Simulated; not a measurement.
# FeB: spin spirals, part 2 of 2

Aim: the energy of flat spin spirals in FeB along Γ to S, by the generalised Bloch theorem, without spin-orbit coupling. The runs shown use PAW.

DFT LDA; a Materials Project cell. The steps go on from the part before.

### Step 9. Exchange couplings and spin waves by the force theorem, PAW

Input file input.yaml:

```yaml
crystal:
  lattice:
    - [1.45245122, -3.79189529, 0.0]
    - [1.45245122, 3.79189529, 0.0]
    - [0.0, 0.0, 2.92077102]
  atoms:
    - { symbol: Fe, position: [0.85423014, 0.14576986, 0.75], spin: 1.4 }
    - { symbol: Fe, position: [0.14576986, 0.85423014, 0.25], spin: 1.4 }
    - { symbol: B, position: [0.56660974, 0.43339026, 0.75] }
    - { symbol: B, position: [0.43339026, 0.56660974, 0.25] }
magnetization:
  spin_polarized: true
kpoints:
  mp_grid: { grid: [10, 10, 10] }
  band_path:
    path:
      - [0.0, 0.0, 0.0]
      - [-0.5, 0.5, 0.0]
      - [-0.2866800947, 0.7133199053, 0.0]
      - [0.2866800947, 0.2866800947, 0.0]
      - [0.0, 0.0, 0.0]
      - [0.0, 0.0, 0.5]
      - [0.2866800947, 0.2866800947, 0.5]
      - [-0.2866800947, 0.7133199053, 0.5]
      - [-0.5, 0.5, 0.5]
    npoints: 8
scf:
  occupations: { method: fermi_dirac, width: 0.05 }
  lower_state_search: "off"
hamiltonian:
  xc: lda
  pseudopotentials: { kind: paw }
output:
  eigenvalues: false
  eigenstates:
    nscf_kmesh: { grid: [10, 10, 10] }
    top_band: c37
    exchange_couplings: { magnetic: [{ species: Fe }] }
  write_density: true
  write_potential: true
  elf: true
  volumetric_format: npy
```

Run with:

```
$ dft run input.yaml --threads 2 --pin off --max-ram 6144MiB --backend cpu --events-out ev --progress --plain --runs-dir out
```

Standard output:

```text
settings of this run that can trade accuracy for cost: output.eigenvalues: false. Do not mix this run's numbers with those of runs without the same settings; the input reference describes each key
Engine: dft
Pseudopotentials: kind: paw
Pseudopotential: Fe, paw, valence charge 16, recommended cutoff 420 eV (normal)
Pseudopotential: B, paw, valence charge 3, recommended cutoff 420 eV (normal)
Functional definition: SPW92
  exchange = slater_x
  correlation = pw_c
Crystal: 4 atoms, lattice volume = 32.173 Å³
Basis set: ecut = 420 eV, 621 PW (Γ)
Bands: 25, of which v1, the nominal top of the filled ones, is band 19 counted from 1 (18 counted from 0)
Symmetry: 8 space group operations
Space group: Cmcm (ITA 63), of the structure as read, at distance tolerance 3.2e-5 Å
Magnetic group: BNS 63.457 (UNI 555), of the structure as read, at distance tolerance 3.2e-5 Å
k-points: 186 of 1000
Non-local potential: Fe, projectors of the file, l = 0: 3, l = 1: 2, l = 2: 3, l = 3: 1
Non-local potential: B, projectors of the file, l = 0: 2, l = 1: 2, l = 2: 1
PAW form: soft (Blöchl's): semilocal exchange-correlation on the pseudo side does not see the compensation charge
PAW frozen core: Fe, regenerated for the run's functional, and the local potential with it (the file was generated under x = pbe(κ = 0.804, μ = 0.2195149727645171), c = pbe(β = 0.06672455060314922))
PAW frozen core: B, regenerated for the run's functional, and the local potential with it (the file was generated under x = pbe(κ = 0.804, μ = 0.2195149727645171), c = pbe(β = 0.06672455060314922))
PAW one-centre angular grid: Fe, 590 points (default); XC on 64 Gauss nodes
PAW one-centre angular grid: B, 110 points (default); XC on 64 Gauss nodes
Initial density: superposition of atomic densities (chi_scale 0.1, normalization cell)
Starting moments: Σ|m| = 2.8 μB on 2 of 4 sites
Initial wavefunctions: pseudopotential atomic-orbital guess
Functional: x = slater, c = lda
SCF iter   1: F=—  HF=-9142.155167 eV  |F-HF|=—  |Δ(HF+E_count)|=         —  Δρ=8.12e-2 (↑6.09e-2 ↓8.12e-2)  dr2=5.48e0  dr2_m=1.12e-1  M=2.714 μB ∫|m|=2.833 μB  β_m=1.00  ethr=3.10e-3  ⟨swp⟩=5.4  Hψ=34250  notcnv=0
preconditioner: auto → Kerker (q_TF=auto, 2.805 Å⁻¹)  [metal: Δε(μ)=0.005 eV  Ē_g=7.629 eV  σ=0.050 eV  W_gap=0.03  n_scr=12 (ndim 8)  ℏωp=30.7 eV  f_vac=0.000  D(μ)=2.95/eV (n_scr^D=38)]
spin=Collinear: Kerker preconditioning applied to the charge; magnetization (m = ρ↑ − ρ↓) channel mixes plain (no charge-response kernel on spin).
SCF iter   2: F=—  HF=-9141.401663 eV  |F-HF|=—  |Δ(HF+E_count)|=   7.54e-1  Δρ=1.94e-2 (↑1.34e-2 ↓1.94e-2)  dr2=4.45e-1  dr2_m=6.50e-3  M=2.680 μB ∫|m|=2.897 μB  β_m=1.00  ethr=3.10e-3  ⟨swp⟩=3.5  Hψ=19765  notcnv=0  defer=75
SCF iter   3: F=—  HF=-9141.272421 eV  |F-HF|=—  |Δ(HF+E_count)|=   1.29e-1  Δρ=9.57e-3 (↑8.52e-3 ↓9.57e-3)  dr2=1.54e-1  dr2_m=3.70e-4  M=2.677 μB ∫|m|=2.917 μB  β_m=1.00  ethr=1.17e-3  ⟨swp⟩=2.0  Hψ=11929  notcnv=0  defer=75
SCF iter   4: F=—  HF=-9141.217757 eV  |F-HF|=—  |Δ(HF+E_count)|=   5.47e-2  Δρ=5.93e-3 (↑3.52e-3 ↓5.93e-3)  dr2=2.22e-2  dr2_m=7.19e-4  M=2.640 μB ∫|m|=2.893 μB  β_m=0.30  ethr=4.06e-4  ⟨swp⟩=3.0  Hψ=17176  notcnv=0  defer=75
SCF iter   5: F=—  HF=-9141.229830 eV  |F-HF|=—  |Δ(HF+E_count)|=   1.21e-2  Δρ=3.63e-3 (↑3.33e-3 ↓3.63e-3)  dr2=1.30e-2  dr2_m=5.27e-5  M=2.656 μB ∫|m|=2.909 μB  β_m=1.00  ethr=5.84e-5  ⟨swp⟩=1.0  Hψ=11682  notcnv=0  defer=75
SCF iter   6: F=—  HF=-9141.230906 eV  |F-HF|=—  |Δ(HF+E_count)|=   1.08e-3  Δρ=1.36e-3 (↑1.36e-3 ↓1.26e-3)  dr2=1.88e-4  dr2_m=4.15e-4  M=2.676 μB ∫|m|=2.929 μB  β_m=1.00  ethr=3.43e-5  ⟨swp⟩=2.2  Hψ=14889  notcnv=0  defer=75
SCF iter   7: F=—  HF=-9141.233698 eV  |F-HF|=—  |Δ(HF+E_count)|=   2.79e-3  Δρ=1.16e-3 (↑8.01e-4 ↓1.16e-3)  dr2=1.15e-4  dr2_m=2.22e-4  M=2.692 μB ∫|m|=2.944 μB  β_m=1.00  ethr=4.94e-7  ⟨swp⟩=2.7  Hψ=17761  notcnv=0  defer=75
SCF iter   8: F=—  HF=-9141.236207 eV  |F-HF|=—  |Δ(HF+E_count)|=   2.51e-3  Δρ=9.32e-4 (↑4.80e-4 ↓9.32e-4)  dr2=6.90e-5  dr2_m=1.36e-4  M=2.704 μB ∫|m|=2.957 μB  β_m=1.00  ethr=3.03e-7  ⟨swp⟩=2.0  Hψ=18089  notcnv=0  defer=75
SCF iter   9: F=—  HF=-9141.237532 eV  |F-HF|=—  |Δ(HF+E_count)|=   1.33e-3  Δρ=8.33e-4 (↑3.53e-4 ↓8.33e-4)  dr2=9.89e-5  dr2_m=9.67e-5  M=2.713 μB ∫|m|=2.967 μB  β_m=1.00  ethr=1.81e-7  ⟨swp⟩=2.0  Hψ=16356  notcnv=0  defer=75
SCF iter  10: F=—  HF=-9141.238284 eV  |F-HF|=—  |Δ(HF+E_count)|=   7.52e-4  Δρ=4.86e-4 (↑4.86e-4 ↓3.88e-4)  dr2=4.19e-6  dr2_m=5.35e-5  M=2.720 μB ∫|m|=2.975 μB  β_m=0.30  ethr=1.81e-7  ⟨swp⟩=2.3  Hψ=14819  notcnv=0  defer=75
Mixer restart at iter 10: flushing history
spin-set hold released at iteration 10 (site moments contracting): the magnetisation degrees of freedom join the quasi-Newton model from the next iteration; the mixer history was flushed
SCF iter  11: F=—  HF=-9141.238933 eV  |F-HF|=—  |Δ(HF+E_count)|=   6.50e-4  Δρ=6.99e-4 (↑6.99e-4 ↓6.13e-4)  dr2=4.06e-6  dr2_m=1.24e-4  M=2.726 μB ∫|m|=2.981 μB  β_m=0.48  ethr=1.10e-8  ⟨swp⟩=2.0  Hψ=16611  notcnv=0  defer=75
SCF iter  12: F=—  HF=-9141.239725 eV  |F-HF|=—  |Δ(HF+E_count)|=   7.92e-4  Δρ=7.96e-4 (↑7.56e-4 ↓7.96e-4)  dr2=5.32e-6  dr2_m=1.75e-4  M=2.746 μB ∫|m|=3.003 μB  β_m=0.82  ethr=1.07e-8  ⟨swp⟩=3.0  Hψ=18627  notcnv=0  defer=75
SCF iter  13: F=—  HF=-9141.239814 eV  |F-HF|=—  |Δ(HF+E_count)|=   8.87e-5  Δρ=2.54e-4 (↑2.54e-4 ↓2.22e-4)  dr2=5.10e-5  dr2_m=5.47e-7  M=2.763 μB ∫|m|=3.023 μB  β_m=0.64  ethr=1.07e-8  ⟨swp⟩=2.7  Hψ=18191  notcnv=0  defer=75
SCF iter  14: F=—  HF=-9141.239807 eV  |F-HF|=—  |Δ(HF+E_count)|=   6.64e-6  Δρ=1.70e-4 (↑9.78e-5 ↓1.70e-4)  dr2=1.65e-5  dr2_m=5.76e-7  M=2.764 μB ∫|m|=3.024 μB  β_m=0.52  ethr=1.07e-8  ⟨swp⟩=3.0  Hψ=17525  notcnv=0  defer=75
SCF iter  15: F=—  HF=-9141.239805 eV  |F-HF|=—  |Δ(HF+E_count)|=   2.26e-6  Δρ=7.26e-5 (↑3.64e-5 ↓7.26e-5)  dr2=2.60e-6  dr2_m=1.62e-7  M=2.764 μB ∫|m|=3.024 μB  β_m=0.76  ethr=1.07e-8  ⟨swp⟩=2.4  Hψ=13572  notcnv=0  defer=75
iter 16 met the thresholds in force, and the SCF goes on: an eigenvalue changes by 1.09 meV, over its tolerance of 0.50 meV (output.eigenvalues, Limitations)
SCF iter  16: F=-9141.239804 eV  HF=-9141.239804 eV  |F-HF|=7.39e-8  |Δ(HF+E_count)|=   3.73e-7  Δρ=1.42e-5 (↑5.05e-6 ↓1.42e-5)  dr2=7.35e-8  dr2_m=1.01e-8  M=2.764 μB ∫|m|=3.024 μB  β_m=0.83  ethr=2.63e-10  ⟨swp⟩=3.4  Hψ=29351  notcnv=0
SCF iter  17: F=-9141.239804 eV  HF=-9141.239804 eV  |F-HF|=1.14e-9  |Δ(HF+E_count)|=   6.93e-9  Δρ=2.16e-6 (↑6.64e-7 ↓2.16e-6)  dr2=1.56e-9  dr2_m=2.60e-10  M=2.764 μB ∫|m|=3.024 μB  ethr=1.94e-10  ⟨swp⟩=1.1  Hψ=22410  notcnv=0
SCF 1 converged in 17 iterations: F = -9141.239804 eV  dr2 = 1.56e-9
NSCF: frozen V_eff on 65 k-points
NSCF: frozen V_eff on 186 k-points
Exchange couplings: 0 of 2 parts done
Exchange couplings: 1 of 2 parts done
Exchange couplings: 0 of 13 parts done
Exchange couplings: 1 of 13 parts done
Exchange couplings: 2 of 13 parts done
Exchange couplings: 3 of 13 parts done
Exchange couplings: 4 of 13 parts done
Exchange couplings: 5 of 13 parts done
Exchange couplings: 6 of 13 parts done
Exchange couplings: 7 of 13 parts done
Exchange couplings: 8 of 13 parts done
Exchange couplings: 9 of 13 parts done
Exchange couplings: 10 of 13 parts done
Exchange couplings: 11 of 13 parts done
Exchange couplings: 12 of 13 parts done
SCF converged after 17 iterations
an eigenvalue changed by more than its tolerance at an iteration that met the thresholds in force, so the SCF went on 1 time: the last check found none over its tolerance
Magnetization: 2.7636 μB (20.3818 up, 17.6182 down)
Absolute magnetization: 3.0243 μB (∫|ρ↑−ρ↓|, with the PAW one-centre terms)
Spin contamination: 0.0333 ħ² per cell (⟨S²⟩ above its minimum at these occupations)
Per-site moments (μB) at R_I (Å): [(1.381563780775932, 0.8849774867854109), (1.3815637807759322, 0.8849774867854109), (-0.033395424688281765, 0.7325156115775356), (-0.03339542468828149, 0.7325156115775356)]
Free energy (F): -9141.239804 eV
Harris-Foulkes:  -9141.239804 eV  (|F-HF|=1.14e-9)
Internal energy: -9141.214715 eV  (E = F + TS)
E sigma→0 (E₀):  -9141.227260 eV
Entropy (-TS):   -0.025089 eV (-6.272 meV/atom)
Fermi energy:    17.998975 eV
--- Per-component energies (eV) ---
  E_band       = -388.697622
  E_kinetic    = 808.885721
  E_local      = -4547.471639  (includes V_loc(G=0)·N_el)
  E_nonlocal   = 462.463642
  E_hartree    = 1934.615932
  E_xc         = -302.468297
  E_vxc        = -384.885259  (∫ρ·V_xc dr)
  E_paw        = -2752.609989  (= ΣΔE_a)
  E_vpaw       = -596.926803  (= ΣTr[D̂ρ^β])
  E_aug_tail   = 0.001488  (compensation charges beyond the density's cutoff)
  E_ewald      = -4745.526314
  E_core_change = 0.894740  (= ΣΔE_core)
  E_smearing   = -0.025089  (= −TS)
  E_closure    = -0.000000  (closes the sum)
  Σ components = -9141.239804   (vs F -9141.239804, Δ=0.00e0)
--- Band table (eV; the first three rows and the last of 372) ---
  k-point 0 ↑: bands = ["-69.3102", "-69.2593", "-35.8265", "-35.7858", "-35.7743", "-35.7595", "-35.6659", "-35.5706", "4.2515", "10.6974", "13.4826", "13.6148", "14.0222", "14.1153", "14.9824", "15.7807", "16.0675", "16.6387", "16.7410", "16.9655", "17.2549", "20.3633", "21.4648", "23.5486", "25.9994"]
  k-point 1 ↑: bands = ["-69.3086", "-69.2602", "-35.8244", "-35.7881", "-35.7696", "-35.7606", "-35.6731", "-35.5748", "4.4009", "10.8079", "12.9711", "13.6947", "13.9368", "14.2786", "14.8766", "15.5644", "16.1978", "16.6801", "16.7011", "16.9268", "17.3809", "20.3599", "21.5484", "23.8432", "26.1792"]
  k-point 2 ↑: bands = ["-69.3040", "-69.2629", "-35.8183", "-35.7935", "-35.7641", "-35.7573", "-35.6914", "-35.5873", "4.8429", "11.0591", "11.9561", "13.7642", "13.9033", "14.4262", "14.6023", "15.0797", "16.4921", "16.6419", "16.8175", "16.8741", "17.6580", "20.2458", "21.8156", "24.5350", "25.3670"]
  k-point 185 ↓: bands = ["-67.6768", "-67.6768", "-34.2944", "-34.2944", "-34.2199", "-34.2199", "-34.0669", "-34.0669", "8.3248", "8.3248", "12.3774", "12.3774", "15.4109", "15.4109", "16.0410", "16.0410", "17.0123", "17.0123", "18.0228", "18.0228", "18.9342", "18.9342", "24.0927", "24.0927", "28.4648"]
settings of this run that can trade accuracy for cost: output.eigenvalues: false. Do not mix this run's numbers with those of runs without the same settings; the input reference describes each key
```

It took 8.8 min on 2 threads of Intel Xeon Platinum 8259CL at 2.50GHz (Skylake/Cascade Lake), shared host; peak memory 1.2 GiB.

exchange_couplings.tsv, first 14 rows:

```tsv
# site	partner	cell_1	cell_2	cell_3	displacement_x_ang	displacement_y_ang	displacement_z_ang	distance_ang	coupling_mev
# nscf_kmesh_grid = 10 10 10
# n_bands = 56
# mesh_fermi_ev = 1.7998974510226716e1
# occupation_method = fermi_dirac
# smearing_width_ev = 5e-2
# xc_rung = lda
# moments = constrained
# kernel_scale = 1.0020171414773356e0
# constrained_moments_mub = 1.3845703080691771e0 1.384570308069177e0
# turning_moments_mub = 1.3848432802656232e0 1.3848432802656236e0
# rigid_open_turn_ev = 3.258637486710073e-2
# field_residual = 2.3387001119871877e-3
# moved_by_upper_bands = 3.3113826219010626e-3
# mean_field_moved_by_upper_bands = 1.0508314606508453e-3
# mean_field_temperature_k = 7.192313317432858e2
0	1	0	-1	0	-1.4524512200000004e0	1.5809191077681604e0	-1.46038551e0	2.596467910374385e0	6.699496876897459e0
0	1	0	-1	1	-1.4524512200000004e0	1.5809191077681604e0	1.46038551e0	2.596467910374385e0	6.69949687689747e0
0	1	1	0	0	1.45245122e0	1.5809191077681626e0	-1.46038551e0	2.596467910374386e0	6.699496876901097e0
0	1	1	0	1	1.45245122e0	1.5809191077681626e0	1.46038551e0	2.596467910374386e0	6.699496876899527e0
1	0	-1	0	-1	-1.4524512200000004e0	-1.5809191077681604e0	-1.4603855100000018e0	2.596467910374386e0	6.699496876899529e0
1	0	-1	0	0	-1.4524512200000004e0	-1.5809191077681604e0	1.46038551e0	2.596467910374385e0	6.699496876901094e0
1	0	0	1	-1	1.45245122e0	-1.5809191077681626e0	-1.4603855100000018e0	2.596467910374387e0	6.699496876897473e0
1	0	0	1	0	1.45245122e0	-1.5809191077681626e0	1.46038551e0	2.596467910374386e0	6.699496876897458e0
0	1	1	-1	0	0e0	-2.210976182231839e0	-1.46038551e0	2.6497436699074193e0	7.9374583243330985e0
0	1	1	-1	1	0e0	-2.210976182231839e0	1.46038551e0	2.6497436699074193e0	7.937458324332897e0
1	0	-1	1	-1	0e0	2.210976182231839e0	-1.4603855100000018e0	2.64974366990742e0	7.937458324332897e0
1	0	-1	1	0	0e0	2.210976182231839e0	1.46038551e0	2.6497436699074193e0	7.9374583243330985e0
0	0	-1	-1	0	-2.9049024400000008e0	0e0	0e0	2.9049024400000008e0	1.3002724983798434e1
0	0	1	1	0	2.90490244e0	0e0	0e0	2.90490244e0	1.3002724983798434e1
```

magnons.tsv, first 8 rows:

```tsv
# q_1	q_2	q_3	n_points	least_cost_mev	mode	energy_mev	sense
# nscf_kmesh_grid = 10 10 10
# whole_turn_by_bands_mev = 5.2035022289693265e0
# magnetic_atoms = 0 1
# least_rotation_mev = 3.0186900129440115e0
# least_rotation_q_frac = 1e-1 -9.999999999999998e-2 0e0
# least_rotation_pattern = 1.0000000000000013e0 0e0 7.275882696476069e-1 -6.860140741057708e-1
# least_rotation_in_cell_mev = 1.2710083432782282e2
# least_rotation_in_cell_q_frac = 0e0 0e0 0e0
# least_rotation_in_cell_pattern = 1.0000000000000002e0 0e0 -1.0000000000000002e0 -6.261766365879842e-14
0e0	0e0	0e0	1	0e0	1	0e0	1
0e0	0e0	0e0	1	0e0	2	1.8355988166898408e2	1
0e0	0e0	1e-1	2	2.2761815241125756e1	1	3.287276699896304e1	1
0e0	0e0	1e-1	2	2.2761815241125756e1	2	2.016642531038354e2	1
0e0	0e0	2e-1	2	7.956155719973134e1	1	1.1490333719851803e2	1
0e0	0e0	2e-1	2	7.956155719973134e1	2	2.4929572732432496e2	1
0e0	0e0	3e-1	2	1.3773739520313873e2	1	1.9892127458165464e2	1
0e0	0e0	3e-1	2	1.3773739520313873e2	2	2.7691861244195115e2	1
```

Read from it: total moment 2.76 μB; site moments Fe1 1.38, Fe2 1.38, B3 -0.03, B4 -0.03 μB; no gap.

The fields are shown in the conventional cell of this run's space group, carried over from its grid by interpolation.

Density in a lattice plane of the grid's cell (edges 7.58 and 2.92 Å, at 0.000 of the third edge), which holds Fe and B.

Ten even steps from '0' (0.20 e/Å³) to '9' (29.94 e/Å³):
```
001441000000000000000000
003993000000000000000000
001441000000000000000000
000000000000000000000000
000000000000000000014410
000000000000000000039930
000000000000000000014410
000000000000000000000000
```
Columns run along the first of these edges and rows up along the second, over one cell in 24 and 8 even steps from the bottom left corner. Atoms in the plane (fractional): Fe at (0.15, 0.75), Fe at (0.85, 0.25), B at (0.43, 0.75), B at (0.57, 0.25).

ELF in the same plane.

Ten even steps from '0' (0.02) to '9' (0.86):
```
224774247523675433211122
126996247300354222222333
224774247523675433211122
211321146678987664112311
222111233457632574247742
133322222245300374269962
222111233457632574247742
211321146678987664112311
```
Columns run along the first of these edges and rows up along the second, over one cell in 24 and 8 even steps from the bottom left corner. Atoms in the plane (fractional): Fe at (0.15, 0.75), Fe at (0.85, 0.25), B at (0.43, 0.75), B at (0.57, 0.25).

Both are smooth fields of the valence electrons: close to the nuclei they are not physical.

Spin density (up less down) in a lattice plane of the grid's cell (edges 7.58 and 2.92 Å, at 0.000 of the third edge), which holds Fe and B.

Values in e/Å³, 6 rows by 12 columns:
```
 0.01  0.69  2.07  0.11 -0.01 -0.01 -0.01 -0.01 -0.01  0.00  0.01  0.00
 0.01  0.68  2.07  0.11 -0.01 -0.01 -0.01 -0.01 -0.01  0.00  0.01  0.00
 0.00  0.10  0.25  0.02 -0.01 -0.01 -0.01 -0.01 -0.01  0.02  0.25  0.10
 0.01  0.00  0.01  0.00 -0.01 -0.01 -0.01 -0.01 -0.01  0.11  2.07  0.68
 0.01  0.00  0.01  0.00 -0.01 -0.01 -0.01 -0.01 -0.01  0.11  2.07  0.69
 0.00  0.10  0.25  0.02 -0.01 -0.01 -0.01 -0.01 -0.01  0.02  0.25  0.10
```
Columns run along the first of these edges and rows up along the second, over one cell in 12 and 6 even steps from the bottom left corner. Atoms in the plane (fractional): Fe at (0.15, 0.75), Fe at (0.85, 0.25), B at (0.43, 0.75), B at (0.57, 0.25).

The highest ELF values outside the cores: 0.78 on the B–B line, 0.9 Å from B; 0.68 beside B, off the lines to its neighbours, 0.8 Å from B; 0.67 on the B–Fe line, 0.8 Å from B.

### Step 10. The series in one table

Free energies are per magnetic atom (2 in the cell), from each method's spiral at q = 0. Moments are those in the frame that turns with the spiral.

| run | method | energy from the method's reference (meV/magnetic atom) | total moment (μB) | largest site moment (μB) | cycles | time |
| --- | --- | --- | --- | --- | --- | --- |
| 0 of Γ–S, q = (0.000, 0.000, 0.000) | PAW | 0.0 | 2.76 | 1.38 | 16 | 69 s |
| 0.2 of Γ–S, q = (0.000, 0.100, 0.000) | PAW | 6.2 | 2.72 | 1.37 | 21 | 2.4 min |
| 0.4 of Γ–S, q = (0.000, 0.200, 0.000) | PAW | 22.0 | 2.65 | 1.34 | 20 | 2.3 min |
| 0.6 of Γ–S, q = (0.000, 0.300, 0.000) | PAW | 44.1 | 2.54 | 1.30 | 18 | 1.7 min |
| 0.8 of Γ–S, q = (0.000, 0.400, 0.000) | PAW | 64.9 | 2.39 | 1.26 | 20 | 2.4 min |
| 1 of Γ–S, q = (0.000, 0.500, 0.000) | PAW | 72.7 | 2.10 | 1.23 | 41 | 5.5 min |

### Step 11. Outcome

What follows sums up all 2 parts.

```
                       quantity               value
lowest of the spirals run (PAW)  0 of Γ–S, +0.0 meV
       energy at 1 of Γ–S (PAW)           +72.7 meV
```

What this shows: By PAW the energy rises from q = 0 on, to +72.7 meV a magnetic atom at 1 of the way: along this line the ferromagnet is stable. The moment changes from 1.38 to 1.23 μB on the way, so a model of rigid moments is poor here. The magnetic state is the one reached from the start moments in this cell; it needn't be the ground state. The k mesh (10×10×10) wasn't tested for convergence.
